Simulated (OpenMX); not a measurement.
**MnO in OpenMX: the effect of starting spin order**

MnO:

```xyz
2
Lattice="0.0000 2.2239 2.2239 2.2239 0.0000 2.2239 2.2239 2.2239 0.0000" Properties=species:S:1:pos:R:3 pbc="T T T"
Mn    0.0000    0.0000    0.0000
O     2.2239    2.2239    2.2239
```

The cell is a database's computed one.

Alike in all runs:

| Item | Value |
| --- | --- |
| Program | OpenMX 3.8.5 |
| Task | single point |
| Functional | PBE |
| Potentials or basis | OpenMX 2013 PBE set, Mn6.0-s3p2d2, O6.0-s2p2d1, grid cutoff 400 Ry |
| k mesh | 7 × 7 × 7 |
| Occupations | fermi-dirac, width 0.05 eV |

Question: One run gave: energy over the lowest run 1149.3 meV/atom; pressure -32.0 GPa; final net moment 0.00 μB; final largest site moment 0.00 μB. Which starting spin order did it use?
A. nm
B. ferromagnetic start, larger moments
C. fm

Answer: A.

```csv
starting spin order,spin,starting moments,energy over the lowest run (meV/atom),pressure (GPa),final net moment (μB),final largest site moment (μB)
fm,"collinear spin, ferromagnetic start","[4.0, 0.0] μB",0.0,0.3,4.73,4.50
"ferromagnetic start, larger moments","collinear spin, ferromagnetic start","[5.5, 0.0] μB",0.0,0.3,4.73,4.50
nm,"collinear spin, zero start","[0.0, 0.0] μB",1149.3,-32.0,0.00,0.00
```

Caveats: the basis of atomic orbitals isn't converged, which shifts pressures, moduli and gaps; a cell with one magnetic atom can't hold antiferromagnetic order, which such compounds often take (some runs); the pressure on the cell as given is tens of GPa (some runs).

Time and hardware: 3 timed runs behind this (PBE single point; inputs of 2 atoms) took 1.8 to 2.3 min of wall time each, on one thread of AMD EPYC 7R43 (Zen 3). Launch command: `openmx MnO.dat -nt 1 > MnO.std`. The hosts were shared with other jobs, which can slow a run.
